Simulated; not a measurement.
**Piezoelectric response of CuI, calculated with an electronic-structure code**

Space group P6_3mc (No. 186), 4 atoms in the cell of the first input below: a = 4.188 Å, b = 4.188 Å, c = 6.895 Å, α = 90.00°, β = 90.00°, γ = 120.00°.

The structure is a measured one, not always of the ambient phase, relaxed without spin–orbit coupling to zero pressure (pressure 0.0 GPa with this functional, without spin–orbit coupling). Functional: PBEsol.

Input:

```yaml
crystal:
  lattice:
    - [4.1878355219, 0.0, 0.0]
    - [-2.093917761, 3.6267719489, 0.0]
    - [0.0, 0.0, 6.8949693447]
  atoms:
    - { symbol: Cu, position: [0.3333333333, 0.6666666667, 0.0062420774] }
    - { symbol: Cu, position: [0.6666666667, 0.3333333333, 0.5062420774] }
    - { symbol: I, position: [0.3333333333, 0.6666666667, 0.3787579226] }
    - { symbol: I, position: [0.6666666667, 0.3333333333, 0.8787579226] }
basis:
  ecutwfc: 420
  ecutrho_ratio: 4
kpoints:
  mp_grid: { grid: [10, 10, 6] }
hamiltonian:
  xc: pbesol
scf:
  occupations: { method: fixed }
output:
  forces: true
  stress: true
  eigenvalues: true
  polarization: {}
elastic:
  mode: relaxed_ion
  stencil: two_point
```

```bash
dft run input.yaml --threads 4 --pin off --max-ram 9216MiB --backend cpu --events-out ev --progress --plain --runs-dir out
```

Time: 11 min on 4 threads of Arm Neoverse V1 (shared host), peak memory 1.3 GiB.

Elastic constants with relaxed ions (GPa, engineering shears):

```tsv
	xx	yy	zz	yz	xz	xy
xx	71.9	40.0	32.5	0.0	0.0	0.0
yy	40.0	71.9	32.5	0.0	0.0	0.0
zz	32.5	32.5	88.2	0.0	0.0	0.0
yz	0.0	0.0	0.0	13.8	0.0	0.0
xz	0.0	0.0	0.0	0.0	13.8	0.0
xy	0.0	0.0	0.0	0.0	0.0	16.0
```

Proper piezoelectric stress tensor e (C/m²):

```
       xx      yy     zz      yz      xz     xy
x   0.000   0.000  0.000   0.000  -0.015  0.000
y   0.000   0.000  0.000  -0.015   0.000  0.000
z  -0.064  -0.064  0.046   0.000   0.000  0.000
```

Signs follow the polarity of the cell as typed: the inverted crystal has all signs reversed.

Which piezoelectric strain constant d is largest in size (symmetry may tie others with it)?

d = e C⁻¹ gives d(z; zz) = 1.2 pC/N.

```
     xx    yy   zz    yz    xz   xy
x   0.0   0.0  0.0   0.0  -1.1  0.0
y   0.0   0.0  0.0  -1.1   0.0  0.0
z  -0.9  -0.9  1.2   0.0   0.0  0.0
```

Caveats: no spin-orbit coupling, which matters for these elements.

Wurtzite CuI responds only weakly, with stress coefficients far below those of ZnO. The likely reason is a near-cancellation between the electronic response at fixed internal coordinates and the opposing contribution from displacement of the Cu and I sublattices, as is common in weakly ionic tetrahedral compounds.

The strain constants also reflect elasticity. The shear coefficient e(x; xz) is the smallest non-zero one in size, yet the soft shear modulus of 13.8 GPa raises the corresponding d to -1.1 pC/N, close to the largest value. For d(z; zz), lateral contraction under axial stress acts through the negative e(z; xx) and reinforces the direct axial term.

The tensor also departs from that of a zincblende-like tetrahedral network viewed along its polar axis, where the axial coefficient would be twice the lateral one in size and the response to isotropic strain would vanish. Here the lateral coefficient is the larger, so a hydrostatic response survives, as the polar wurtzite symmetry allows. The total coefficients alone cannot establish how far the electronic and ionic parts cancel.
